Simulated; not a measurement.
Set up this calculation, as the native input.

- Task: band structure
- Functional: PBEsol
- Potentials or basis: all-electron LAPW, scalar-relativistic
- Cutoff: 238 eV (chosen from the basis error)
- Basis error allowed: 0.001 eV/atom
- k mesh: 10 × 10 × 6
- Occupations: fermi-dirac, width 0.05 eV
- Spin: no spin polarisation

TiAu:

```
Au Ti
1.0
     2.98648    0.00000    0.00000
    -1.49324    2.58636    0.00000
     0.00000    0.00000    4.55402
Au Ti
1 1
Cartesian
  0.0000 1.7242 2.2770
  0.0000 0.0000 0.0000
```

Measurements of this composition are mostly on another form, of space group No. 51.

These files were run (other wordings do the same):

input.yaml

```yaml
crystal:
  lattice:
    - [2.9864759274, 0.0, 0.0]
    - [-1.4932379637, 2.5863640209, 0.0]
    - [0.0, 0.0, 4.554018]
  atoms:
    - { symbol: Au, position: [0.3333333333, 0.6666666667, 0.5] }
    - { symbol: Ti, position: [0.0, 0.0, 0.0] }
kpoints:
  mp_grid: { grid: [10, 10, 6] }
  band_path:
    path:
      - [0.0, 0.0, 0.0]
      - [0.5, 0.0, 0.0]
      - [0.3333333333, 0.3333333333, 0.0]
      - [0.0, 0.0, 0.0]
      - [0.0, 0.0, 0.5]
      - [0.5, 0.0, 0.5]
      - [0.3333333333, 0.3333333333, 0.5]
      - [0.0, 0.0, 0.5]
    npoints: 8
scf:
  occupations: { method: fermi_dirac, width: 0.05 }
hamiltonian:
  xc: pbesol
  pseudopotentials: { kind: all_electron, lapw: { basis_error: 0.001 } }
output:
  forces: true
  stress: true
  eigenvalues: true
```

Potentials or basis: all-electron LAPW, scalar-relativistic.

Command:

```sh
$ dft run input.yaml --threads 1 --pin off --max-ram 3072MiB --backend cpu --events-out ev --progress --plain --runs-dir out
```

It gave:

The pressure is -7.3 GPa and the band gap along the path is none (metal or under the smearing width).

Caveat: spin-orbit coupling is left out, which moves the levels of the heavy elements.

It took 41 s on 1 thread of Arm Neoverse V2, on a shared host, peak memory 0.35 GiB.
